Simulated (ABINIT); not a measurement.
The system is ScGa3.

```
CELL_PARAMETERS angstrom
4.09500 0.00000 0.00000
0.00000 4.09500 0.00000
0.00000 0.00000 4.09500
ATOMIC_POSITIONS crystal
Ga 0.50000 0.50000 0.00000
Ga 0.50000 0.00000 0.50000
Ga 0.00000 0.50000 0.50000
Sc 0.00000 0.00000 0.00000
```

Base run:

| Quantity | Value |
| --- | --- |
| Program | ABINIT 10.8.3 (patched build) |
| Functional | RPBE |
| Potentials or basis | JTH PAW PBE v2.0 |
| Cutoff | 463 eV |
| k mesh | 7 × 7 × 7 |
| Occupations | fermi-dirac, width 0.05 eV |
| Spin | no spin polarisation |

Its results: band gap on the k mesh none (metal or under the smearing width); pressure 3.6 GPa.

Q: After a change of settings the same cell gave: band gap on the k mesh none (metal or under the smearing width); pressure -3.1 GPa. Which change was it?
A. functional from RPBE to rPW86PBE
B. functional from RPBE to AM05
C. functional from RPBE to PBEsol; k mesh from 7 × 7 × 7 to 4 × 4 × 4
D. functional from RPBE to HCTH407

A: B.

AM05 binds more tightly than RPBE, so the same cell stands under less pressure.

Caveats: the PAW data sets were made with another functional, which shifts forces and pressure a little.

Runs at the PBE level aren't shown here.

Cost: 11 timed runs behind this (inputs of 4 atoms) needed 17 s to 1.9 min of wall time each (median 87 s), on one thread of Arm Neoverse V2. For example: PBEsol single point (3 runs), 17 to 71 s each; RPBE band structure, 87 s; AM05 band structure, 98 s; HCTH407 band structure, 1.7 min. Each time covers all that its run computed. The hosts were shared with other jobs.
